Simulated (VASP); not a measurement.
The system is SnS2.

```xyz
6
Lattice="3.6758 0.0000 0.0000 -1.8379 3.1834 0.0000 0.0000 0.0000 12.3389" Properties=species:S:1:pos:R:3 pbc="T T T"
Sn    0.0000    2.1223    7.7120
Sn    1.8379    1.0611    1.5425
S     1.8379    1.0611    9.1728
S     0.0000    2.1223    3.0034
S     0.0000    0.0000    0.0813
S     0.0000    0.0000    6.2508
```

Measurements of this composition are mostly on another form, of space group No. 164.

```yaml
Program: VASP 6.6.1
Task: relaxation of cell and atoms
Functional: PBEsol
Dispersion: D3(BJ)
Potentials_or_basis: VASP PAW PBE potentials, release 64 (Sn_d, S)
Cutoff: 600 eV
k_mesh: 9 × 9 × 4
Occupations: gaussian, width 0.02 eV
Spin: no spin polarisation
```

At the start: pressure -2.4 GPa; volume 24.06 Å³/atom.

Task: Where does the relaxation end?

Result: Over 19 steps the energy falls by 28.1 meV/atom and the volume is 21.17 Å³/atom (-12.0 %); space group P6_3mc (No. 186, to 0.05 Å).

Step by step:
```tsv
step	energy change (eV)	largest force (eV/Å)	pressure (GPa)	volume (Å³)
1	0.0000	0.0622	-2.43	144.39
2	-0.0275	0.5515	1.69	136.90
3	-0.0399	0.3688	0.12	139.50
4	-0.0601	0.2445	0.00	138.30
5	-0.0724	0.0358	-0.17	136.33
6	-0.0907	0.0346	-0.16	135.06
7	-0.1373	0.0367	0.03	131.21
8	-0.1544	0.0602	1.34	123.45
9	-0.1642	0.0693	0.69	126.83
10	-0.1648	0.0678	0.79	126.16
11	-0.1529	0.2409	-1.80	128.78
12	-0.1681	0.0464	-0.04	126.99
13	-0.1685	0.0163	0.02	127.01
14	-0.1686	0.0103	0.01	127.01
15	-0.1686	0.0091	0.01	127.01
16	-0.1686	0.0079	-0.01	127.05
17	-0.1686	0.0040	0.00	127.03
18	-0.1686	0.0044	0.00	127.03
19	-0.1686	0.0006	0.02	127.04
```

Final structure:
```xyz
6
Lattice="3.6233 0.0000 0.0000 -1.8116 3.1379 0.0000 0.0000 0.0000 11.1737" Properties=species:S:1:pos:R:3 pbc="T T T"
Sn    0.0000    2.0919    6.9854
Sn    1.8116    1.0459    1.3985
S     1.8116    1.0459    8.4581
S     0.0000    2.0919    2.8712
S     0.0000    0.0000   11.0941
S     0.0000    0.0000    5.5073
```

Caveat: the PAW data sets were made with another functional, which shifts forces and pressure a little.

Cost: the PBEsol+D3(BJ) cell relaxation behind this (6 atoms in its input) took 28 min (wall time) on one MPI rank of Intel Xeon 6975P-C (Granite Rapids). The command was `mpirun -np 1 vasp_std > vasp.out`. The host was shared, so the time is rough.
